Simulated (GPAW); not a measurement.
A run of GPAW 26.7.0 is set up as follows.

run.py

```python
from ase.dft.bandgap import bandgap
from ase.io import write
from ase.spacegroup import crystal
from ase.units import GPa
from gpaw import GPAW, PW

# Tb 4a
# P 4b
atoms = crystal(['Tb', 'P'],
                basis=[[0.0, 0.0, 0.0],
                       [0.5, 0.0, 0.0]],
                spacegroup=225, setting=1,  # Fm-3m
                cellpar=[5.688, 5.688, 5.688, 90.0, 90.0, 90.0],
                primitive_cell=True)
atoms.set_initial_magnetic_moments([6.0, 0.0])

calc = GPAW(mode=PW(800),
            xc='LDA',
            kpts={'size': (6, 6, 6), 'gamma': True},
            occupations={'name': 'fermi-dirac', 'width': 0.05},
            setups={'Tb': ':f,4.0'},
            nbands=25,
            convergence={'density': 1e-05, 'energy': 1e-05},
            maxiter=150,
            txt='gpaw.txt')
atoms.calc = calc
energy = atoms.get_potential_energy()
forces = atoms.get_forces()
stress = atoms.get_stress()
calc.write('gs.gpw')
write('result.traj', atoms)
print(f'Energy: {energy:.6f} eV')
print('Forces (eV/A):')
print(forces.round(4))
print('Stress (GPa):', (stress / GPa).round(3))
print('Moments:', calc.get_magnetic_moments().round(3))
print('Fermi level:', round(calc.get_fermi_level(), 4), 'eV')
print(f'Gap: {bandgap(calc)[0]:.4f} eV, direct: {bandgap(calc, direct=True)[0]:.4f} eV')

path = atoms.cell.bandpath('GXWKGLUWLK,UX', npoints=100, eps=1e-4)
bs_calc = calc.fixed_density(kpts=path, symmetry='off', nbands=38,
                             convergence={'bands': 'CBM+6.0', 'eigenstates': 1e-6}, txt='bands.txt')
bs = bs_calc.band_structure()
bs.write('bs.json')
print(f'Gap on the path: {bandgap(bs_calc)[0]:.4f} eV')
```

Potentials or basis: the program's PAW data sets (release 1.2.1) made for this functional, pw.

Command:

```bash
$ OMP_NUM_THREADS=1 python run.py
```

Q: What does it give for the pressure?

A: -6.4 GPa.

Q: Predict the band gap along the path.

A: None (metal or under the smearing width).

Levels at the corners of the path, in eV from the Fermi level:
Spin up:
| point | band 12 | band 13 | band 14 | band 15 | band 16 | band 17 | band 18 | band 19 |
| --- | --- | --- | --- | --- | --- | --- | --- | --- |
| Γ | -7.08 | 0.39 | 0.39 | 0.39 | 1.08 | 1.08 | 1.08 | 1.93 |
| X | -7.03 | -2.59 | -0.87 | -0.66 | -0.66 | 3.12 | 3.98 | 4.79 |
| W | -6.99 | -2.51 | -2.35 | -2.35 | 2.65 | 2.65 | 3.71 | 4.81 |
| K | -7.01 | -2.83 | -2.52 | -1.57 | 1.10 | 4.15 | 4.52 | 4.59 |
| Γ | -7.08 | 0.39 | 0.39 | 0.39 | 1.08 | 1.08 | 1.08 | 1.93 |
| L | -6.93 | -4.57 | -2.31 | -2.31 | 3.90 | 3.90 | 3.95 | 4.18 |
| U | -7.01 | -2.83 | -2.52 | -1.57 | 1.10 | 4.15 | 4.52 | 4.59 |
| W | -6.99 | -2.51 | -2.35 | -2.35 | 2.65 | 2.65 | 3.71 | 4.81 |
| L | -6.93 | -4.57 | -2.31 | -2.31 | 3.90 | 3.90 | 3.95 | 4.18 |
| K | -7.01 | -2.83 | -2.52 | -1.57 | 1.10 | 4.15 | 4.52 | 4.59 |
| U | -7.01 | -2.83 | -2.52 | -1.57 | 1.10 | 4.15 | 4.52 | 4.59 |
| X | -7.03 | -2.59 | -0.87 | -0.66 | -0.66 | 3.12 | 3.98 | 4.79 |
Spin down:
```
point  band 5  band 6  band 7  band 8  band 9  band 10  band 11  band 12  band 13  band 14
    Γ  -10.50   -0.78   -0.78   -0.78    1.23     1.29     1.29     1.29     1.30     1.30
    X   -9.50   -2.36   -0.97   -0.97   -0.55     0.02     0.29     0.29     1.19     1.41
    W   -9.14   -2.46   -2.15   -2.15   -0.01    -0.01     0.06     1.13     1.13     1.33
    K   -9.18   -2.69   -2.29   -1.53   -0.02     0.01     0.09     0.91     1.17     1.34
    Γ  -10.50   -0.78   -0.78   -0.78    1.23     1.29     1.29     1.29     1.30     1.30
    L   -8.69   -4.40   -2.14   -2.14   -0.02     0.04     0.04     1.15     1.15     1.31
    U   -9.18   -2.69   -2.29   -1.53   -0.02     0.01     0.09     0.91     1.17     1.34
    W   -9.14   -2.46   -2.15   -2.15   -0.01    -0.01     0.06     1.13     1.13     1.33
    L   -8.69   -4.40   -2.14   -2.14   -0.02     0.04     0.04     1.15     1.15     1.31
    K   -9.18   -2.69   -2.29   -1.53   -0.02     0.01     0.09     0.91     1.17     1.34
    U   -9.18   -2.69   -2.29   -1.53   -0.02     0.01     0.09     0.91     1.17     1.34
    X   -9.50   -2.36   -0.97   -0.97   -0.55     0.02     0.29     0.29     1.19     1.41
```

Caveat: one-centre terms of the f shell are cut off; the magnetic or orbital state may not be the lowest; spin-orbit coupling is left out, which moves the levels of the heavy elements. The state reached can hang on the start; a lower one may exist.

Time and hardware: the LDA+U band structure behind this (2 atoms in its input) took 4.1 min (wall time) on one thread of Arm Neoverse V1. The host was shared with other jobs, which can slow a run.
